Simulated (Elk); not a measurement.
# Core levels of Sn

```
CELL_PARAMETERS angstrom
-1.72654 1.77555 2.33834
1.72654 -1.77555 2.33834
1.72654 1.77555 -2.33834
ATOMIC_POSITIONS crystal
Sn 0.00000 0.00000 0.00000
```

Structure from Materials Project entry mp-623511 (possibly hypothetical), not relaxed further.

Theory: DFT, PBE, all-electron APW+lo, Dirac cores, scalar-relativistic bands in Elk 11.2.3 with local patches.

The runs use a Γ-centred 13×13×13 k mesh, Fermi–Dirac smearing of 0.0272 eV, R·Kmax = 8 on the mean sphere radius, lmax = 10, no spin polarisation; no run of a second program bears this one out, and levels, gaps and moments can depend on Elk's basis and start.

Levels are Kohn–Sham eigenvalues in eV below the Fermi level. Cores are solved by the Dirac equation on point nuclei, without Breit or QED terms; the bands are scalar-relativistic. These are initial-state values: measured binding energies are usually larger (except deep s levels of the heaviest atoms), while splittings and shifts carry over better.

(1) List the core levels of Sn.

(2) What are the spin–orbit splittings of the core shells of Sn?

Shifts from these values (positive: deeper below the Fermi level) under changes of the run:

| change | Sn 1s (eV) | Sn 4s (eV) |
| --- | --- | --- |
| volume scaled by 0.98 | -0.01 | 0.00 |
| volume scaled by 0.94 | -0.02 | 0.00 |
| volume scaled by 1.01 | 0.00 | 0.00 |
| volume scaled by 1.04 | +0.02 | +0.01 |
| volume scaled by 0.96 | -0.01 | 0.00 |
| volume scaled by 0.99 | 0.00 | 0.00 |
| volume scaled by 1.02 | +0.01 | 0.00 |
| volume scaled by 1.06 | +0.03 | +0.01 |

Answers

(1) 1s 28991.6, 2s 4372.0, 2p1/2 4083.5, 2p3/2 3852.8, 3s 840.33, 3p1/2 723.15, 3p3/2 681.03, 3d3/2 473.99, 3d5/2 465.29, 4s 129.55.

(2) 2p 230.7 eV, 3p 42.1 eV, 3d 8.7 eV.

Timing: 9 timed runs behind this took 47 s to 1.8 min of wall time each (median 76 s), on one thread of Arm Neoverse N1 (where recorded). Launch command: `OMP_NUM_THREADS=1 elk`. Some hosts were shared with other jobs, which can slow a run.
